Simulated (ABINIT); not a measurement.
The system is AlGaN2.

```
Ga Al N
1.0
     3.14528    0.00000    0.00000
    -1.57264    2.72389    0.00000
     0.00000    0.00000    5.09689
Ga Al N
1 1 2
Direct
  0.66667 0.33333 0.49717
  0.00000 0.00000 0.99926
  0.00000 0.00000 0.62816
  0.66667 0.33333 0.11180
```

The cell comes from a database or a generator and needn't be the stable form of this composition.

Base run:

- Program: ABINIT 10.8.3 (patched build)
- Functional: PBEsol
- Potentials or basis: JTH PAW PBE v2.0
- Cutoff: 707 eV
- k mesh: 10 × 10 × 5
- Occupations: fermi-dirac, width 0.05 eV
- Spin: no spin polarisation

Its results: band gap on the k mesh 2.81 eV, direct; pressure 1.0 GPa; largest force 0.152 eV/Å.

Problem. The run is repeated on the same cell with these changes: functional from PBEsol to LDA; potentials or basis from JTH PAW PBE v2.0 to JTH PAW LDA v2.0. What comes out?

Solution. Band gap on the k mesh 2.89 eV, direct; pressure -5.2 GPa; largest force 0.157 eV/Å.

Caveats: the PAW data sets were made with another functional, which shifts forces and pressure a little (some runs).

Wall times with 4 atoms in the input: LDA band structure, 98 s; PBEsol band structure, 1.8 min. They ran on one thread of Arm Neoverse V2. Launch command: `abinit run.abi > log 2>&1`. This isn't a like-for-like benchmark. The hosts were shared, so the times are rough.
